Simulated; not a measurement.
# FeSb (P6_3/mmc): equation of state

One table from this session's results is given with a row withheld; the runs are named, their logs left out.

The COD entry's cell or inner coordinates are ideal or old and differ from later refinements, so a difference from it is no clean test against experiment.

Program: an electronic-structure code. Level of theory: DFT PBE, scalar-relativistic, plane waves, PAW. These are calculated values, not measurements.

Spin polarisation is switched off on purpose; where the compound carries moments, volume, stiffness and gap are then not the real material's.

### The starting structure

The structure is hexagonal, space group P6_3/mmc (No. 194). The conventional cell has a = 3.988 Å, b = 3.988 Å, c = 4.978 Å, α = 90.00°, β = 90.00°, γ = 120.00°. Fe (site symmetry -3m) has 2 Fe at 2.49 Å and 6 Sb at 2.62 Å as nearest neighbours. Around Sb (site symmetry -6m2) lie 6 Fe at 2.62 Å.

As a file:

```cif
data_structure
_symmetry_space_group_name_H-M 'P 1'
_symmetry_Int_Tables_number 1
_cell_length_a 3.9875
_cell_length_b 3.9875
_cell_length_c 4.9782
_cell_angle_alpha 90.000
_cell_angle_beta 90.000
_cell_angle_gamma 120.000
_cell_volume 68.55
loop_
_atom_site_label
_atom_site_type_symbol
_atom_site_fract_x
_atom_site_fract_y
_atom_site_fract_z
_atom_site_occupancy
Fe1 Fe 0.00000 0.00000 0.00000 1
Fe2 Fe 0.00000 0.00000 0.50000 1
Sb1 Sb 0.33333 0.66667 0.25000 1
Sb2 Sb 0.66667 0.33333 0.75000 1
```

An earlier run at PBE left this cell at 17.138 Å³/atom and 0.02 GPa (12×12×8 mesh).

Volume factors to run: 0.980, 1.020, 0.960, 1.040.

The first run:

File input.yaml:

```yaml
crystal:
  lattice:
    - [3.9607734293, 0.0, 0.0]
    - [-1.9803867147, 3.4301304084, 0.0]
    - [0.0, 0.0, 4.9447710879]
  atoms:
    - { symbol: Fe, position: [0.0, 0.0, 0.0] }
    - { symbol: Fe, position: [0.0, 0.0, 0.5] }
    - { symbol: Sb, position: [0.3333333333, 0.6666666667, 0.25] }
    - { symbol: Sb, position: [0.6666666667, 0.3333333333, 0.75] }
basis:
  ecutwfc: 420
  ecutrho_ratio: 4
kpoints:
  mp_grid: { grid: [12, 12, 8] }
hamiltonian:
  xc: pbe
scf:
  occupations: { method: gaussian, width: 0.05 }
output:
  forces: true
  stress: true
  eigenvalues: true
relax:
  f_tol: 0.01
  max_steps: 40
  cell: { stress_tol: 0.1, fix: [volume] }
```

Started as:

```
$ dft run input.yaml --threads 1 --pin off --max-ram 2560MiB --backend cpu --events-out ev --progress --plain --runs-dir out
```

Steps of the session up to this table: At 0.980 of the relaxed volume; Volume × 1.020; Scaling the volume by 0.960; Volume × 1.040.

One table of the session follows, with a row left open; its other results are not shown here.

It belongs to the step «The fit». 

```
volume (Å³/atom)  energy (meV/atom)  pressure (GPa)
          16.452              12.66            6.15
          16.795                  ?               ?
          17.138               0.00            0.02
          17.480               2.82           -2.58
          17.823              10.80           -4.87
```

Q: Estimate the row for volume (Å³/atom) = 16.795 from the others.

Worked estimate for «energy (meV/atom)». A straight line through the neighbours (16.452, 12.66) and (17.138, 0.00) gives 12.66 + (0.00 − 12.66) × (16.795 − 16.452) / (17.138 − 16.452) = 6.33; a parabola fitted to 3 rows on both sides gives 3.27.

The run gave: energy (meV/atom): 3.06; pressure (GPa): 2.93. In «energy (meV/atom)» the line misses by +3.27 and the parabola by +0.21.

Time and hardware: 5 of the runs behind this (inputs of 4 atoms) took 28 to 79 s of wall time each (median 48 s), on one thread of Arm Neoverse V1. The hosts were shared with other jobs. The program was a development build.
